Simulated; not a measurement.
## Energy ranking of Ba₂N structures

All numbers below come from DFT PBE, scalar-relativistic, plane waves, PAW. All cells share a 420 eV cutoff and Γ-centred k meshes spaced at most 0.3 Å⁻¹ (0.19 for metals, 2π included).

These are static lattice energies at zero pressure. Only the structures computed here compete, so a lower one can exist. For metals, differences of a few meV/atom aren't resolved. No run is spin-polarised.

| # | started from | space group | atoms | V (Å³/atom) | ΔE (meV/atom) | gap on mesh (eV) |
| --- | --- | --- | --- | --- | --- | --- |
| 1 | database cell | R-3m (No. 166) | 3 | 35.5 | 0 | 0.00 |
| 2 | a random cell | Pccm (No. 49) | 6 | 38.7 | 62 | 0.00 |
| 3 | anti-anatase type | I4_1/amd (No. 141) | 6 | 34.5 | 105 | 0.00 |
| 4 | anti-CaC2 type, changed | I4/mmm (No. 139) | 3 | 31.0 | 308 | 0.00 |
| 5 | sites of a reported ZrH2 cell, changed | Fm-3m (No. 225) | 3 | 26.9 | 384 | 0.00 |

The lowest structure: Space group R-3m (No. 166), trigonal, a = 4.021 Å, c = 22.802 Å. Ba is coordinated by 3 N at 2.76 Å; N is coordinated by 6 Ba at 2.76 Å. Its energy against the elements is -0.44 eV/atom. Energies over the elements count from the lowest elemental structures computed at the same level (N₂ as a molecule), with no empirical corrections.

```cif
data_structure
_symmetry_space_group_name_H-M 'R-3m:H'
_symmetry_Int_Tables_number 166
_cell_length_a 4.0207
_cell_length_b 4.0207
_cell_length_c 22.8020
_cell_angle_alpha 90.000
_cell_angle_beta 90.000
_cell_angle_gamma 120.000
_cell_volume 319.24
loop_
_atom_site_label
_atom_site_type_symbol
_atom_site_symmetry_multiplicity
_atom_site_Wyckoff_symbol
_atom_site_fract_x
_atom_site_fract_y
_atom_site_fract_z
_atom_site_occupancy
Ba1 Ba 6 c 0.00000 0.00000 0.26793 1
N1 N 3 a 0.00000 0.00000 0.00000 1
```

The second: Space group Pccm (No. 49), orthorhombic, a = 4.386 Å, b = 7.592 Å, c = 6.968 Å. Ba has 2 N at 2.55 Å; around N lie 4 Ba at 2.55 Å.

(1) Which structure would take over first under pressure, if all were incompressible?

Answers

(1) Number 5, Fm-3m (No. 225), has the least ΔE/ΔV: 384 meV/atom over 35.47 − 26.89 Å³/atom, about 7.2 GPa. This crude estimate ignores compression.

Timing: 10 of the runs behind this needed 3.5 s to 5.2 min of wall time each (median 83 s), on one thread of Intel Xeon Platinum 8488C (Sapphire Rapids) or Intel Xeon at 2.7 GHz (where recorded). For example: PBE relaxation (2 atoms), 25 s; PBE cell relaxation (7 runs), 27 s to 5.2 min each. Launch command of the longest: `dft run input.yaml --threads 1 --pin off --max-ram 2560MiB --backend cpu --events-out ev --progress --plain --runs-dir out`. Each time covers all that its run computed. Some hosts were shared, so the times are rough. The program was a development build.
